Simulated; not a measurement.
## Energy ranking of TiMo structures

Level of theory: DFT PBE, scalar-relativistic, plane waves, PAW. All cells share a 420 eV cutoff and Γ-centred k meshes spaced at most 0.3 Å⁻¹ (0.19 for metals, 2π included).

These are static lattice energies at zero pressure. Only the structures computed here compete, so a lower one can exist. For metals, differences of a few meV/atom aren't resolved. No run is spin-polarised.

| # | started from | space group | atoms | V (Å³/atom) | ΔE (meV/atom) | gap on mesh (eV) |
| --- | --- | --- | --- | --- | --- | --- |
| 1 | database cell | Cmmm (No. 65) | 2 | 16.0 | 0 | 0.00 |
| 2 | sites of a reported TmNi cell, changed | Pnma (No. 62) | 8 | 16.2 | 152 | 0.00 |
| 3 | sites of a reported LiPd cell | P-6m2 (No. 187) | 2 | 16.4 | 299 | 0.00 |
| 4 | tungsten carbide type, changed | P-6m2 (No. 187) | 2 | 16.5 | 311 | 0.00 |
| 5 | CoSn type | P6/mmm (No. 191) | 6 | 18.2 | 841 | 0.00 |
| 6 | hexagonal BN type, changed | P6_3/mmc (No. 194) | 4 | 21.3 | 1558 | 0.00 |
| 7 | zinc blende type | F-43m (No. 216) | 2 | 22.3 | 2413 | 0.00 |

The lowest structure: Space group Cmmm (No. 65), orthorhombic, a = 3.184 Å, b = 4.663 Å, c = 4.299 Å. Ti has 4 Mo at 2.67 Å, 4 Ti at 2.82 Å, 4 Mo at 3.17 Å and 2 Ti at 3.18 Å; Mo is coordinated by 4 Ti at 2.67 Å, 4 Mo at 2.82 Å, 4 Ti at 3.17 Å and 2 Mo at 3.18 Å. Its energy against the elements is -0.07 eV/atom. Energies over the elements count from the lowest elemental structures computed at the same level, with no empirical corrections.

Space group Cmmm (No. 65). a = 3.184 Å, b = 4.663 Å, c = 4.299 Å, α = 90.00°, β = 90.00°, γ = 90.00°
| atom | site | symmetry | x | y | z |
| --- | --- | --- | --- | --- | --- |
| Ti | 2c | mmm | 0.5000 | 0.0000 | 0.5000 |
| Mo | 2a | mmm | 0.0000 | 0.0000 | 0.0000 |

The second: Space group Pnma (No. 62), orthorhombic, a = 5.368 Å, b = 4.765 Å, c = 5.073 Å. Ti is coordinated by 2 Mo at 2.52–2.56 Å, 6 Mo at 2.78–3.02 Å and 4 Ti at 2.96 Å; Mo is coordinated by 2 Ti at 2.52–2.56 Å, 6 Ti at 2.78–3.02 Å and 4 Mo at 2.98–2.99 Å.

Cost: 13 of the runs behind this needed 2.9 s to 5 min of wall time each (median 69 s), on 1 to 4 threads of various Arm Neoverse and Intel Xeon processors (where recorded). Some hosts were shared, and the program was a development build.
